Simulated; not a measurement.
**BiAu: convergence with k mesh**

Input of the first run (k mesh 3 × 3 × 2); the others differ in this setting and in those tied to it:

input.yaml

```yaml
crystal:
  lattice:
    - [2.2231616056, -2.200952, 0.0]
    - [2.2231616056, 2.200952, 0.0]
    - [-0.1656758554, 0.0, 5.703555962]
  atoms:
    - { symbol: Bi, position: [0.0, 0.0, 0.5] }
    - { symbol: Au, position: [0.0, 0.0, 0.0] }
hamiltonian:
  xc: pbe
  pseudopotentials: { kind: paw }
kpoints:
  mp_grid: { grid: [3, 3, 2] }
scf:
  occupations: { method: fermi_dirac, width: 0.1 }
output:
  forces: true
  stress: true
  eigenvalues: true
```

Potentials or basis: built-in PAW.

The run is started by

```sh
$ dft run input.yaml --threads 2 --pin off --max-ram 5632MiB --backend cpu --events-out ev --progress --plain --runs-dir out
```

The cell comes from a database or a generator and needn't be the stable form of this composition.

Hardware: 2 threads of Arm Neoverse V2, on a shared host.

| k mesh | energy less the tightest run, at zero smearing (meV/atom) | pressure (GPa) | SCF cycles | CPU time (s) | peak memory (GiB) |
| --- | --- | --- | --- | --- | --- |
| 3 × 3 × 2 | 283.19 | 1.88 | 7 | 0.88 | 0.29 |
| 4 × 4 × 3 | 214.49 | 1.59 | 6 | 1.2 | 0.3 |
| 5 × 5 × 3 | -14.64 | -0.44 | 7 | 1.6 | 0.32 |
| 6 × 6 × 4 | -45.97 | 0.55 | 6 | 2.5 | 0.35 |
| 8 × 8 × 4 | 6.89 | 0.28 | 6 | 4 | 0.37 |
| 10 × 10 × 6 | -0.77 | 0.17 | 6 | 8.3 | 0.44 |
| 12 × 12 × 7 | 3.12 | 0.29 | 6 | 13 | 0.51 |
| 14 × 14 × 8 | 0.00 | 0.18 | 6 | 20 | 0.62 |

Not settled before the last step: the energy (to 1 meV/atom), the pressure (to 0.1 GPa). Meshes of other sizes hit other points, so gaps and Fermi surfaces needn't settle smoothly. The tightest run that finished is the yardstick and may itself not be fully converged.

Caveat, for the tightest run too: spin-orbit coupling is left out, which moves the levels of the heavy elements.
